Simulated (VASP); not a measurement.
A run of VASP 6.6.1:

run.py

```python
from ase.calculators.vasp import Vasp
from ase.dft.bandgap import bandgap
from ase.io import read

atoms = read('SnS.xyz')
calc = Vasp(
    directory='calc',
    xc='pbesol',
    pp='PBE',
    setups='materialsproject',
    prec='Accurate',
    encut=520,
    ediff=1e-06,
    ismear=0,
    sigma=0.1,
    lreal=False,
    lasph=True,
    nelm=60,
    algo='Normal',
    isif=2,
    lwave=False,
    lcharg=True,
    lelf=True,
    lvhar=True,
    kpts=[8, 8, 8],
    gamma=True,
)
atoms.calc = calc

print('energy (eV):', atoms.get_potential_energy())
print('free energy (eV):', atoms.get_potential_energy(force_consistent=True))
print('forces (eV/A):')
print(atoms.get_forces())
print('stress (eV/A^3, Voigt):', atoms.get_stress())
print('Fermi level (eV):', calc.get_fermi_level())
gap, top, bottom = bandgap(calc)
print('band gap (eV):', gap, 'from (spin, k, band)', top, 'to', bottom)
```

Contents of SnS.xyz:

```xyz
2
Lattice="0.0000000000 2.9000000000 2.9000000000 2.9000000000 0.0000000000 2.9000000000 2.9000000000 2.9000000000 0.0000000000" Properties=species:S:1:pos:R:3 pbc="T T T"
Sn     2.9000000000      2.9000000000      2.9000000000
S      0.0000000000      0.0000000000      0.0000000000
```

Potentials or basis: VASP PAW PBE potentials, release 64 (Sn_d, S).

Command:

```console
$ python run.py
```

Hardware: 1 thread of Intel(R) Xeon(R) Platinum 8488C (Sapphire Rapids), with other jobs on the host.

Q: Estimate the wall time of this run.

A: Run time: 14 s on 1 thread of Intel(R) Xeon(R) Platinum 8488C (Sapphire Rapids), with other jobs on the host, peak memory 0.17 GiB. Counts: scf iterations 12, k points 29.
